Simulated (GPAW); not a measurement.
Cu3Sn in GPAW: the effect of target pressure

Crystal: Cu3Sn.

```xyz
4
Lattice="0.0000 3.0830 3.0830 3.0830 0.0000 3.0830 3.0830 3.0830 0.0000" Properties=species:S:1:pos:R:3 pbc="T T T"
Sn    0.0000    0.0000    0.0000
Cu    1.5415    1.5415    1.5415
Cu    4.6245    4.6245    4.6245
Cu    3.0830    3.0830    3.0830
```

The cell comes from a database or a generator and needn't be the stable form of this composition.

Alike in all runs:

```yaml
Program: GPAW 26.7.0
Task: relaxation of cell and atoms
Functional: PBEsol
Potentials_or_basis: PAW data sets generated in the run's folder for this functional
Cutoff: 600 eV
Basis: pw
k_mesh: 7 × 7 × 7
Occupations: fermi-dirac, width 0.05 eV
Spin: no spin polarisation
```

Each run relaxes the cell or the atoms first.

```tsv
target pressure	target pressure	relaxed volume (Å³/atom)
0 GPa	-	13.93
2 GPa	2 GPa	13.73
5 GPa	5 GPa	13.46
10 GPa	10 GPa	?
20 GPa	20 GPa	12.41
30 GPa	30 GPa	11.92
```

Task: What does the run with target pressure 10 GPa give?

Result: Relaxed volume 13.04 Å³/atom.

Worked out: In Murnaghan's law V^(-B') rises as a straight line in P. The other rows fit best with B' = 4.5, V0 = 13.93 Å³/atom and B0 = 132 GPa, which gives 13.06 Å³/atom at 10 GPa, against the run's 13.04.

Caveats: with these Cu and Au data sets, volumes or pressures lay over 1.5 % or 2 GPa off other programs in two to four cells of ten; the real-space grid changes only in steps as the cell moves; the volume moved by over 15 % at a fixed basis, so the end points are rough (some runs).

Time and hardware: 6 timed runs behind this (PBEsol cell relaxation; inputs of 4 atoms) took 1.9 to 2.5 min of wall time each (median 2.2 min), on one thread of Arm Neoverse V2. The hosts were shared, so the times are rough.
